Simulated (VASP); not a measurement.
Runs of VASP 6.6.1 on ScPt. Symmetry: Pm-3m, No. 221, cubic system. The conventional cell has a = 3.289 Å, b = 3.289 Å, c = 3.289 Å, α = 90.00°, β = 90.00°, γ = 90.00°. Sc (site symmetry m-3m) is surrounded by 8 Pt at 2.85 Å. Pt (site symmetry m-3m) has 8 Sc at 2.85 Å as nearest neighbours. The cell comes from a database or a generator and needn't be the stable form of this composition.

```tsv
task	level	cell	k mesh	cutoff (eV)	mesh quality	gap on the mesh (eV)	pressure (GPa)	relaxed volume (Å³/atom)
relaxation of cell and atoms	PBE+D3(BJ)	relaxed	12 × 12 × 12	600	not flagged	none	0.0	17.38
relaxation of cell and atoms	PBEsol	relaxed	12 × 12 × 12	300	not flagged	none	0.0	17.29
relaxation of cell and atoms	PBE	relaxed	12 × 12 × 12	600	not flagged	none	0.0	(b)
relaxation of cell and atoms	PBEsol	relaxed	12 × 12 × 12	600	not flagged	none	0.0	17.37
relaxation of cell and atoms	RPBE	relaxed	12 × 12 × 12	600	not flagged	none	0.0	18.51
relaxation of cell and atoms	PBEsol	relaxed	4 × 4 × 4	600	coarse	none	0.0	(a)
relaxation of cell and atoms	PBEsol	relaxed	12 × 12 × 12	580	not flagged	none	0.0	17.37
single point	PBEsol	as given	12 × 12 × 12	520	not flagged	none	-3.6	-
```

Alike in all rows: potentials or basis VASP PAW PBE potentials, release 64 (Sc_sv, Pt); no spin polarisation; smearing gaussian 0.1 eV.

Problem. Fill in the values left out.

Solution. (a) 17.45; (b) 18.07.

Caveats: some runs use coarse meshes; the PAW data sets were made with another functional, which shifts forces and pressure a little (some runs); pairwise dispersion overbinds metals, which lowers pressure and volume (some runs).

A k mesh can miss the band edges, and the runs leave out spin-orbit coupling on Pt.

A gap of «none» marks a metal or a gap under the smearing width.

Wall-clock times with 2 atoms in the input: PBEsol single point, 19 s; PBEsol cell relaxation (4 runs), 18 to 69 s each; PBE cell relaxation, 68 s; PBE+D3(BJ) cell relaxation, 74 s; RPBE cell relaxation, 2.5 min. They ran on one MPI rank of Intel Xeon 6975P-C (Granite Rapids). Launch command: `mpirun -np 1 vasp_std > vasp.out`. The times give a sense of scale, and aren't a controlled comparison. The hosts were shared with other jobs.
